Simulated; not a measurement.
Crystal: ZrB2.

```
Zr B
1.0
     3.17000    0.00000    0.00000
    -1.58500    2.74530    0.00000
     0.00000    0.00000    3.53300
Zr B
1 2
Cartesian
  0.0000 0.0000 0.0000
  1.5850 0.9151 1.7665
  0.0000 1.8302 1.7665
```

Base run:

| Property | Result |
| --- | --- |
| Program | unnamed code |
| Functional | PBEsol |
| Potentials or basis | all-electron LAPW, scalar-relativistic |
| Cutoff | 255 eV |
| Density cutoff | 1020 eV |
| Basis error allowed | 0.002 eV/atom |
| k mesh | 10 × 10 × 8 |
| Occupations | fermi-dirac, width 0.05 eV |
| Spin | no spin polarisation |
| Hubbard terms | Zr d U = 6 eV |

Its results: band gap on the k mesh none (metal or under the smearing width); pressure 1.6 GPa.

Q: After a change of settings the same cell gave: band gap on the k mesh none (metal or under the smearing width); pressure -2.4 GPa. Which change was it?
A. hubbard terms from Zr d U = 6 eV to Zr d U = 8 eV
B. hubbard terms from Zr d U = 6 eV to Zr d U = 2 eV
C. basis error allowed from 0.002 eV/atom to 0.001 eV/atom; hubbard terms from Zr d U = 6 eV to none
D. potentials or basis from all-electron LAPW, scalar-relativistic to all-electron PAW datasets made for the crystal; hubbard terms from Zr d U = 6 eV to none

A: B.

Caveats: U is the effective U less J, on atomic orbitals that reach past the spheres; U without spin polarisation on a metal has little footing; the U is typed as a test and isn't derived for this compound.

Not every run made on this cell is shown here.

Timing: 12 timed runs behind this (inputs of 3 atoms) took 2.6 to 21 s of wall time each (median 10 s), on 2 threads of various AMD EPYC, Arm Neoverse and Intel Xeon processors. Among them: PBE band structure, 2.6 s; PBEsol single point, 5.4 s; PBEsol band structure (3 runs), 5 to 16 s each. The times give a sense of scale, and aren't a controlled comparison. The hosts were shared, and the program was a development build.
